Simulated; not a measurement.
Runs of the program on MgSe. It takes space group F-43m (No. 216, cubic). Conventional cell: a = 5.938 Å, b = 5.938 Å, c = 5.938 Å, α = 90.00°, β = 90.00°, γ = 90.00°. Se (site symmetry -43m) has 4 Mg at 2.57 Å as nearest neighbours. Around Mg (site symmetry -43m) lie 4 Se at 2.57 Å. The cell comes from a database or a generator and needn't be the stable form of this composition.

```csv
task,level,potentials or basis,k mesh,cutoff (eV),basis error allowed,mesh quality,gap on the mesh (eV),pressure (GPa),V0 of scaled cells (Å³/atom),B0 (GPa)
equation of state,PBEsol,"all-electron LAPW, scalar-relativistic",8 × 8 × 8,-,0.001 eV/atom,not flagged,-,-,26.15,48
equation of state,r2SCAN,"all-electron LAPW, scalar-relativistic",8 × 8 × 8,-,0.001 eV/atom,not flagged,-,-,(a),50
single point,PBE,all-electron PAW datasets made for the crystal,4 × 4 × 4,160,-,coarse,2.66,1.5,-,-
single point,PBE0,all-electron PAW datasets made for the crystal,4 × 4 × 4,250,-,coarse,4.32,0.4,-,-
equation of state,LDA,"all-electron LAPW, scalar-relativistic",8 × 8 × 8,-,0.001 eV/atom,not flagged,-,-,(b),51
single point,HSE06,all-electron PAW datasets made for the crystal,4 × 4 × 4,250,-,coarse,3.65,0.5,-,-
```

Alike in all rows: no spin polarisation; cell as given; smearing fermi-dirac 0.05 eV.

**Question.** Fill in the values left out.

**Answer.** (a) 26.28; (b) 25.32.

Caveats: some runs use coarse meshes.

A k mesh can miss the band edges, and the runs leave out spin-orbit coupling on Se.

The runs don't all hold the same shells in valence.

Wall-clock times with 2 atoms in the input: PBE single point, 4.6 s; PBE0 single point, 23 s; HSE06 single point, 38 s; LDA equation of state, 70 s; PBEsol equation of state, 78 s; r2SCAN equation of state, 81 s. They ran on one thread of Intel Xeon at 2.7 GHz. Each time covers all that its run computed. The hosts were shared, so the times are rough. The program was a development build.
